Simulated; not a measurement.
The system is LaAg.

```
La Ag
1.0
     3.76000    0.00000    0.00000
     0.00000    3.76000    0.00000
     0.00000    0.00000    3.76000
La Ag
1 1
Direct
  0.50000 0.50000 0.50000
  0.00000 0.00000 0.00000
```

* Program: an electronic-structure code
* Task: relaxation of cell and atoms
* Functional: PBEsol
* Dispersion: D4
* Potentials or basis: built-in PAW
* Cutoff: 420 eV (not typed: the program's choice for these potentials)
* k mesh: 7 × 7 × 7
* Occupations: fermi-dirac, width 0.05 eV
* Spin: no spin polarisation

At the start: volume 26.58 Å³/atom.

**Question.** How do energy, volume and symmetry change on relaxing?

**Answer.** It ends after 4 steps and the volume is 25.78 Å³/atom (-3.0 %); space group Pm-3m (No. 221, to 0.05 Å).

Step by step:
```tsv
step	energy change (eV)	largest force (eV/Å)	volume (Å³)
1	0.0000	0.0000	53.16
2	-0.0082	0.0000	50.99
3	-0.0093	0.0000	51.57
4	-0.0092	0.0000	51.57
```

Final structure:
```
La Ag
1.0
     3.72218    0.00000    0.00000
     0.00000    3.72218    0.00000
     0.00000    0.00000    3.72218
La Ag
1 1
Direct
  0.50000 0.50000 0.50000
  0.00000 0.00000 0.00000
```

Caveat: the plane-wave basis is chosen anew once the cell has moved, so the energies of steps on either side of that aren't comparable; pairwise dispersion overbinds metals, which lowers pressure and volume; the PAW data sets come from PBE, with cores solved anew for the run's functional, which leaves a small shift of forces and pressure.

Timing: the PBEsol+D4 cell relaxation behind this (2 atoms in its input) took 2.1 s on 2 threads of Intel Xeon 6975P-C (Granite Rapids), with a peak memory of 0.39 GiB. Launch command: `dft run input.yaml --threads 2 --pin off --max-ram 5632MiB --backend cpu --events-out ev --progress --plain --runs-dir out`. The host was shared, and the program was a development build.
